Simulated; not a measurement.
# LuAl2Ge2 (P-3m1): equation of state

One table from this session's results is given with a row withheld; the runs are named, their logs left out.

Program: an electronic-structure code. Level of theory: DFT HSE06, scalar-relativistic, plane waves, PAW. These are calculated values, not measurements.

## The system as given

Symmetry: P-3m1, No. 164, trigonal system. Conventional cell: a = 4.231 Å, b = 4.231 Å, c = 6.524 Å, α = 90.00°, β = 90.00°, γ = 120.00°. Lu (site symmetry -3m) has 6 Ge at 2.95 Å and 6 Al at 3.36 Å as nearest neighbours. Al (site symmetry 3m) has 4 Ge at 2.53 to 2.57 Å as nearest neighbours. Ge (site symmetry 3m) is surrounded by 4 Al at 2.53 to 2.57 Å.

Structure file:

```cif
data_structure
_symmetry_space_group_name_H-M 'P 1'
_symmetry_Int_Tables_number 1
_cell_length_a 4.2312
_cell_length_b 4.2312
_cell_length_c 6.5239
_cell_angle_alpha 90.000
_cell_angle_beta 90.000
_cell_angle_gamma 120.000
_cell_volume 101.15
loop_
_atom_site_label
_atom_site_type_symbol
_atom_site_fract_x
_atom_site_fract_y
_atom_site_fract_z
_atom_site_occupancy
Lu1 Lu 0.00000 0.00000 0.00000 1
Al1 Al 0.33333 0.66667 0.64630 1
Al2 Al 0.66667 0.33333 0.35370 1
Ge1 Ge 0.33333 0.66667 0.25248 1
Ge2 Ge 0.66667 0.33333 0.74752 1
```

This cell comes from an earlier session at HSE06: 20.230 Å³/atom at -0.06 GPa, on a 6×6×4 mesh.

Volume factors to run: 0.980, 1.020, 0.960, 1.040.

Set-up of the first run:

Input file input.yaml:

```yaml
crystal:
  lattice:
    - [4.2027821868, 0.0, 0.0]
    - [-2.1013910934, 3.6397161404, 0.0]
    - [0.0, 0.0, 6.4801411999]
  atoms:
    - { symbol: Lu, position: [0.0, 0.0, 0.0] }
    - { symbol: Al, position: [0.3333333333, 0.6666666667, 0.6463018992] }
    - { symbol: Al, position: [0.6666666667, 0.3333333333, 0.3536981008] }
    - { symbol: Ge, position: [0.3333333333, 0.6666666667, 0.2524849644] }
    - { symbol: Ge, position: [0.6666666667, 0.3333333333, 0.7475150356] }
basis:
  ecutwfc: 420
  ecutrho_ratio: 4
kpoints:
  mp_grid: { grid: [6, 6, 4] }
hamiltonian:
  xc: hse06
scf:
  occupations: { method: gaussian, width: 0.05 }
output:
  forces: true
  stress: true
  eigenvalues: true
relax:
  f_tol: 0.01
  max_steps: 40
  cell: { stress_tol: 0.1, fix: [volume] }
```

On the command line:

```
dft run input.yaml --threads 4 --pin off --max-ram 8192MiB --backend cpu --events-out ev --progress --plain --runs-dir out
```

Among the steps run: At 0.980 of the relaxed volume; At 1.020 of the relaxed volume; Volume × 0.960; Volume × 1.040.

One table of the session follows, with a row left open; its other results are not shown here.

It belongs to the step «The fit». 

```
volume (Å³/atom)  energy (meV/atom)  pressure (GPa)
          19.421               8.26            3.47
          19.825               1.89            1.61
          20.230               0.00           -0.06
          20.634                  ?               ?
          21.039               7.88           -2.91
```

**Question.** Estimate the row for volume (Å³/atom) = 20.634.

Worked estimate for «energy (meV/atom)». A straight line through the neighbours (20.230, 0.00) and (21.039, 7.88) gives 0.00 + (7.88 − 0.00) × (20.634 − 20.230) / (21.039 − 20.230) = 3.94; a parabola fitted to 3 rows on both sides gives 1.99.

The run gave: energy (meV/atom): 2.12; pressure (GPa): -1.58. In «energy (meV/atom)» the line misses by +1.82 and the parabola by -0.13.

Limits of these values: The program warned that the SCF threshold is loose for the stress of this hybrid run. For a metal under a hybrid functional this mesh is coarse. Warnings in the runs' records: filled band counts differ across k points, stress scf threshold loose, stress exchange threshold loose.

Wall time of the runs with 5 atoms in the input, where recorded: HSE06 fixed-volume relaxation (4 runs), 3 to 3.6 min each; HSE06 single point, 9.2 min. They ran on 4 threads of Arm Neoverse V2. Each time covers all that its run computed. The hosts were shared, and the program was a development build.
